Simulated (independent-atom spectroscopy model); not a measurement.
Line intensities are computed for a thin foil, without absorption or detector efficiency. Only a fixed set of main lines is modelled (Kα, Kβ; from Sc Lℓ, Lη, Lα, Lβ1-4,6,15, Lγ1-3; from Gd Mα and Mβ, which are rough), and Siegbahn partners within 80 eV are merged at their weighted mean. Lines under 0.5 % are left out. Conditions: 200 keV beam, spectrum up to 40 keV.

Q: Which composition gives this spectrum?

| energy (keV) | relative intensity |
| --- | --- |
| 0.525 | 100.0 |
| 0.811 | 4.0 |
| 0.831 | 0.95 |
| 0.929 | 64.7 |
| 0.949 | 16.6 |
| 1.022 | 3.3 |
| 1.041 | 45.9 |
| 3.335 | 1.1 |
| 3.768 | 29.8 |
| 4.029 | 13.5 |
| 4.101 | 5.5 |
| 4.302 | 4.0 |
| 4.572 | 1.8 |
| 4.829 | 1.2 |
| 8.041 | 61.8 |
| 8.905 | 8.3 |
| 27.202 | 2.8 |
| 27.472 | 5.3 |
| 30.978 | 1.5 |

In this model the signal per atom, relative to the largest, is 0.515 for the peak at 0.525, 1.00 for the peak at 0.929, 0.710 for the peak at 1.041, 0.923 for the peak at 3.768.

A. Na₂Cu₃TeO₄
B. Na₂Cu₃Te₂O₈
C. Na₂Cu₂TeO₁₂
D. Na₂Cu₂TeO₆

A: D. Assignments: 0.525 O Kα1,2, 0.811 Cu Lℓ, 0.831 Cu Lη, 0.929 Cu Lα1,2, 0.949 Cu Lβ1, 1.022 Cu Lβ3,4, 1.041 Na Kα1,2, 3.335 Te Lℓ, 3.768 Te Lα1,2, 4.029 Te Lβ1, 4.101 Te Lβ3,4, 4.302 Te Lβ2,15, 4.572 Te Lγ1, 4.829 Te Lγ2,3, 8.041 Cu Kα1,2, 8.905 Cu Kβ1,3, 27.202 Te Kα2, 27.472 Te Kα1, 30.978 Te Kβ1,3. Intensity over signal per atom gives O 100.0/0.515 ≈ 190, Cu 64.7/1.00 ≈ 65, Na 45.9/0.710 ≈ 65, Te 29.8/0.923 ≈ 32, in the ratio 6 : 2 : 2 : 1.
